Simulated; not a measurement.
Bi2O3:

```xyz
5
Lattice="3.8535 0.0000 0.0000 -1.9268 3.3372 0.0000 0.0000 0.0000 5.9273" Properties=species:S:1:pos:R:3 pbc="T T T"
Bi    0.0000    2.2248    1.4434
Bi    1.9268    1.1124    4.4839
O     0.0000    0.0000    0.0000
O     0.0000    2.2248    3.7432
O     1.9268    1.1124    2.1841
```

Measurements of this composition are mostly on another form, of space group No. 14.

Base run:

```yaml
Program: an electronic-structure code
Functional: LDA
Potentials_or_basis: built-in PAW
Cutoff: "420 eV (not typed: the program's choice for these potentials)"
k_mesh: 8 × 8 × 5
Occupations: fermi-dirac, width 0.05 eV
Spin: no spin polarisation
```

Its results: band gap on the k mesh 1.26 eV, indirect (least direct gap 1.71 eV); pressure -4.3 GPa; largest force 0.065 eV/Å.

Q: The run is repeated on the same cell with these changes: functional from LDA to r2SCAN; cutoff from 420 eV (not typed: the program's choice for these potentials) to 500 eV (not typed: the program's choice for these potentials). What comes out?

A: Band gap on the k mesh 1.65 eV, indirect (least direct gap 2.06 eV); pressure 0.6 GPa; largest force 0.060 eV/Å.

r2SCAN gives the wider gap, since meta-GGAs in the generalised Kohn-Sham scheme recover part of the derivative discontinuity.

Caveats: the k mesh misses the band edges, so the gap on the mesh is wider than the one along the path; spin-orbit coupling is left out, which as a rule narrows the gap of such compounds by several tenths of an eV; the PAW data sets come from PBE, with cores solved anew for the run's functional, which leaves a small shift of forces and pressure.

Wall time of the runs with 5 atoms in the input: LDA band structure, 13 s; r2SCAN band structure, 17 s. They ran on one thread of Intel Xeon at 2.3 GHz. Launch command: `dft run input.yaml --threads 1 --pin off --max-ram 3584MiB --backend cpu --events-out ev --progress --plain --runs-dir out`. This isn't a like-for-like benchmark. The hosts were shared with other jobs. The program was a development build.
